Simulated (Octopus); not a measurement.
# AlP under changes of volume

One of the cells (20.494 Å³/atom); the others are scaled copies at fixed shape and fractional positions:

```
P Al
1.0
     3.86348    0.00000    0.00000
    -1.93174    3.34587    0.00000
     0.00000    0.00000    6.34144
P Al
2 2
Direct
  0.66667 0.33333 0.87493
  0.33333 0.66667 0.37493
  0.66667 0.33333 0.50007
  0.33333 0.66667 0.00007
```

Measurements of this composition are mostly on another form, of space group No. 216.

```yaml
Program: Octopus 16.4
Functional: PBEsol
Potentials_or_basis: pseudodojo_pbesol (PseudoDojo 0.4, PBEsol)
Grid_spacing: 0.168 × 0.168 × 0.171 Å
k_mesh: 8 × 8 × 4
Occupations: fermi-dirac, width 0.05 eV
Spin: no spin polarisation
```

```tsv
volume (Å³/atom)	energy over the lowest point (meV/atom)	gap on the mesh (eV)	largest force (eV/Å)
19.264	19.68	1.76	0.011
19.674	?	?	?
20.084	1.76	1.80	0.004
20.494	0.00	1.82	0.001
20.903	2.54	1.84	0.003
21.313	9.06	1.86	0.006
21.723	18.63	1.87	0.009
```

**Question.** What does the run at 19.674 Å³/atom give?

**Answer.** Energy over the lowest point 8.35 meV/atom; gap on the mesh 1.78 eV; largest force 0.008 eV/Å.

Worked out: A Birch-Murnaghan fit of order 3 (a polynomial in V^(-2/3)) to the other rows has its minimum at 20.44 Å³/atom with B0 = V·E''(V) = 83 GPa and B' = 4.5 at fixed shape and positions, which overstates the stiffness. It gives 8.06 meV/atom at 19.674 Å³/atom, against the run's 8.35. A straight line through the other rows of the gap, of slope 0.943 eV per unit of ln V, gives 1.78 eV, against the run's 1.78.

Energies are extrapolated to zero smearing.

A mesh can miss the band edges.

Timing: 7 timed runs behind this (PBEsol equation of state; inputs of 4 atoms) took 5 to 6 min of wall time each (median 5.3 min), on one thread of Intel Xeon Platinum 8259CL (Skylake/Cascade Lake). Launch command: `OMP_NUM_THREADS=1 octopus > out.log`. The hosts were shared, so the times are rough.
